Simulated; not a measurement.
LaSb under changes of volume

One of the cells (34.170 Å³/atom); the others are scaled copies at fixed shape and fractional positions:

```
La Sb
1.0
     0.00000    3.24500    3.24500
     3.24500    0.00000    3.24500
     3.24500    3.24500    0.00000
La Sb
1 1
Direct
  0.00000 0.00000 0.00000
  0.50000 0.50000 0.50000
```

| Item | Value |
| --- | --- |
| Program | unnamed code |
| Functional | r2SCAN |
| Potentials or basis | built-in PAW |
| Cutoff | 500 eV (not typed: the program's choice for these potentials) |
| k mesh | 7 × 7 × 7 |
| Occupations | fermi-dirac, width 0.05 eV |
| Spin | no spin polarisation |

```tsv
volume (Å³/atom)	energy over the lowest point (meV/atom)	pressure (GPa)
32.120	?	?
32.803	35.55	4.8
33.487	18.27	3.3
34.170	6.92	2.0
34.853	1.00	0.8
35.537	0.00	-0.3
36.220	3.42	-1.3
```

Task: What does the run at 32.120 Å³/atom give?

Result: Energy over the lowest point 59.33 meV/atom; pressure 6.4 GPa.

Worked out: A Birch-Murnaghan fit of order 3 (a polynomial in V^(-2/3)) to the other rows has its minimum at 35.34 Å³/atom with B0 = V·E''(V) = 56 GPa and B' = 3.9. It gives 59.39 meV/atom at 32.120 Å³/atom, against the run's 59.33, and -dE/dV = 6.4 GPa, against 6.4.

Energies are extrapolated to zero smearing.

Caveats: the magnetic or orbital state may not be the lowest; the PAW data sets come from PBE, with cores solved anew for the run's functional, which leaves a small shift of forces and pressure.

Time and hardware: 7 timed runs behind this (r2SCAN single point; inputs of 2 atoms) took 1.6 to 2 s of wall time each (median 1.9 s), on 2 threads of Intel Xeon 6975P-C (Granite Rapids). Launch command: `dft run input.yaml --threads 2 --pin off --max-ram 5632MiB --backend cpu --events-out ev --progress --plain --runs-dir out`. The hosts were shared, and the program was a development build.
